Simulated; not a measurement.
## MnGa as a strained film

Computed with DFT PBEsol, scalar-relativistic, plane waves, PAW. Run with 420 eV cutoff, 16×16×12 k-mesh, Gaussian smearing of 0.10 eV, collinear spin.

Reference structure (relaxed):

```
Mn Ga
1.0
     2.67196    0.00000    0.00000
     0.00000    2.67196    0.00000
     0.00000    0.00000    3.57550
Mn Ga
1 1
Cartesian
  1.3360 1.3360 1.7878
  0.0000 0.0000 0.0000
```

The a-b plane is strained alike in both directions, as on a substrate, while c and the atoms relax within the symmetry that the strain leaves. Stress is positive in compression; energies are free energies at the smearing used, per atom. In a metal the modulus and the response of c depend on the k mesh and the smearing, and in simple metals such as Al they can be off by tens of per cent.

| strain (%) | c (Å) | σ in plane (GPa) | ΔE (meV/atom) |
| --- | --- | --- | --- |
| -2.0 | 3.6583 | 5.16 | 7.82 |
| -1.0 | 3.6191 | 2.39 | 1.84 |
| +0.0 | 3.5755 | 0.01 | 0.00 |
| +1.0 | 3.5303 | -2.05 | 1.68 |
| +2.0 | 3.4828 | -3.80 | 6.28 |

Q: Get the biaxial modulus twice, from the stresses and from the energies of the innermost pair.

A: From stress: M = −Δσ/Δε = (2.39 − (-2.05)) / 0.020 = 222 GPa. Two in-plane directions each store σε/2, so the energy density is Mε²: M = (mean ΔE)/(V ε²) = 1.76 meV / (12.763 Å³ × 0.010²) × 0.16022 GPa Å³/meV = 221 GPa. The two agree.

Q: How well does Mε², with M from the stresses, predict the outermost points?

A: 7.1 meV predicted against 7.8 computed at -2.0 %; 7.1 meV predicted against 6.3 computed at +2.0 %. Compression costs more than stretching, the usual sign of bonds that stiffen as they shorten.

Q: How does c respond, and up to what thickness can a film with 1 % or 2 % misfit stay coherent on a thick substrate?

A: c answers with ε_c = −1.24 ε. In an isotropic solid that ratio is 2ν/(1 − ν), so ν = r/(2 + r) = 0.38. A film of thickness h stores Mε²h per area, 22.2 mJ/m² per nm at 1 %. The Matthews–Blakeslee balance for pure edge misfit dislocations, h = b/(8πf(1 + ν)) × (ln(h/b) + 1), with b taken as the in-plane vector a = 2.67 Å, solved by iteration, gives 2.5 nm at f = 1 % and 0.8 nm at 2 %. This is an isotropic estimate in which the moduli cancel; the real Burgers vector, glide system, anisotropy and slow kinetics can shift it by a factor of a few, mostly upward.

Wall-clock times with 2 atoms in the input, where recorded: PBEsol single point, 25 s; PBEsol cell relaxation (4 runs), 80 to 98 s each. They ran on one thread (processor not recorded). This isn't a like-for-like benchmark. The program was a development build.
